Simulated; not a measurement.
# YN (Fm-3m), a vibration from a frozen displacement

Theory: DFT PBE, scalar-relativistic, plane waves, PAW. The runs took a 420 eV cutoff, a Γ-centred 12×12×12 mesh and Gaussian smearing (0.03 eV). No spin polarisation. Energies are free energies at this smearing, counted from the undisturbed cell; pressure is positive in compression.

Reference structure (as given, not relaxed at this level; it stands at 2.9 GPa):

```xyz
2
Lattice="0.0000 2.4385 2.4385 2.4385 0.0000 2.4385 2.4385 2.4385 0.0000" Properties=species:S:1:pos:R:3 pbc="T T T"
Y     0.0000    0.0000    0.0000
N     2.4385    2.4385    2.4385
```

Every N atom is moved by x along the Cartesian unit vector (0.000, 0.000, -1.000); the cell and all other atoms stay fixed. The cell's volume is 29.00 Å³; the moved atoms weigh 14.007 u together and the others 88.906 u. Some rows repeat others by symmetry and weren't run.

| x (Å) | ΔE (meV/cell) | total force on the moved atoms along the move (eV/Å) | pressure (GPa) |
| --- | --- | --- | --- |
| -0.3000 | 177.46 | 1.6762 | 7.5645 |
| -0.2625 | 121.99 | 1.2919 | 6.2971 |
| -0.2250 | 79.84 | 0.9655 | 5.2658 |
| -0.1875 | 48.92 | 0.6921 | 4.4512 |
| -0.1500 | 27.32 | 0.4679 | 3.8342 |
| -0.1125 | 13.25 | 0.2899 | 3.3954 |
| -0.0750 | 5.03 | 0.1555 | 3.1145 |
| -0.0375 | 1.08 | 0.0614 | 2.9692 |
| 0.0000 | 0.00 | 0.0000 | 2.9293 |
| 0.0375 | 1.08 | -0.0614 | 2.9692 |
| 0.0750 | 5.03 | -0.1555 | 3.1145 |
| 0.1125 | 13.25 | -0.2899 | 3.3954 |
| 0.1500 | 27.32 | -0.4679 | 3.8342 |
| 0.1875 | 48.92 | -0.6921 | 4.4512 |
| 0.2250 | 79.84 | -0.9655 | 5.2658 |
| 0.2625 | 121.99 | -1.2919 | 6.2971 |
| 0.3000 | 177.46 | -1.6762 | 7.5645 |

What frequency belongs to this motion?

The force constant is k = −dF/dx = 1.637 eV/Å², from the parabola through x = -0.0375, 0 and 0.0375. In every cell the moved atoms swing against the rest, so the mass is μ = m₁m₂/(m₁ + m₂) = 12.101 u, and ν̃ = 521.5 cm⁻¹ × √(|k|/μ) = 192 cm⁻¹, at this cell's pressure of 2.9 GPa. To first order in x, and within 1 %, the force on every atom lies along the move and, within each of the two groups, in proportion to the atom's mass, so this is itself a mode at the zone centre of this cell, taken without macroscopic field (the transverse frequency in a polar insulator).

How far does the harmonic law reach?

At x = -0.300 Å, kx²/2 = 73.68 meV against the computed 177.46 meV (+140.8 %): the well stiffens in this direction at large amplitude.

Run times: 9 of the runs behind this (PBE single point; inputs of 2 atoms) took 2.5 to 4.7 s of wall time each (median 4.6 s), on one thread of Arm Neoverse V1 (where recorded). Some hosts were shared, so the times are rough. The program was a development build.
